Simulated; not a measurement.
Space group Pm-3m (No. 221). a = 4.120 Å, b = 4.120 Å, c = 4.120 Å, α = 90.00°, β = 90.00°, γ = 90.00°
```csv
atom,site,symmetry,x,y,z
Sc,1a,m-3m,0.0000,0.0000,0.0000
Ga,3c,4/mm.m,0.0000,0.5000,0.5000
```

Equation of state of this ScGa₃ structure (not necessarily the ground state), with shape and atoms relaxed at each volume where symmetry leaves them free. It has no gap at any of these volumes. The calculation used DFT PBE, scalar-relativistic, plane waves, PAW.

Plane waves to 420 eV, a k mesh through Γ of 10×10×10 on the computed 4-atom cell and Gaussian smearing (0.10 eV); no spin polarisation.

```csv
V (Å³/atom),E − E(largest V) (meV/atom),P (GPa)
15.390,38.45,12.35
15.915,4.30,8.54
16.439,-18.15,5.21
16.964,-30.31,2.36
17.489,-33.90,-0.02
18.013,-30.36,-2.04
18.538,-20.76,-3.76
19.237,0.00,-5.65
```

Question: Fit a third-order Birch–Murnaghan equation to E(V).

Answer: V0 = 17.48 Å³/atom, B0 = 73 GPa, B0' = 4.6.

Cost: 8 runs of about 0.95 core-minutes in all, on Intel Xeon Platinum 8375C (Ice Lake) (shared hosts).